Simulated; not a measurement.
Space group I4/mmm (No. 139). a = 3.538 Å, b = 3.538 Å, c = 6.672 Å, α = 90.00°, β = 90.00°, γ = 90.00°
```json
{"atom": "Sr", "site": "2a", "symmetry": "4/mmm", "x": "0.0000", "y": "0.0000", "z": "0.0000"}
{"atom": "O", "site": "4e", "symmetry": "4mm", "x": "0.0000", "y": "0.0000", "z": "0.3885"}
```

Equation of state of this SrO₂ structure (not necessarily the ground state), with shape and atoms relaxed at each volume where symmetry leaves them free. These are results of DFT r2SCAN, scalar-relativistic, plane waves, PAW, not measurements.

Settings: cutoff 500 eV, Γ-centred mesh 10×10×10 on the computed 3-atom cell, Gaussian smearing of 0.02 eV; no spin polarisation.

```csv
V (Å³/atom),E − E(largest V) (meV/atom),P (GPa),gap on mesh (eV)
13.088,3.57,6.19,3.42
13.506,-8.04,2.81,3.45
13.923,-11.60,0.00,3.48
14.341,-8.51,-2.31,3.52
14.759,0.00,-4.16,3.55
```

**Question.** Fit a third-order Birch–Murnaghan equation to E(V).

**Answer.** V0 = 13.92 Å³/atom, B0 = 84 GPa, B0' = 5.6.

Wall time of the runs with 3 atoms in the input, where recorded: r2SCAN fixed-volume relaxation (4 runs), 39 to 41 s each; r2SCAN cell relaxation, 49 s. They ran on one thread (processor not recorded). This isn't a like-for-like benchmark. The program was a development build.
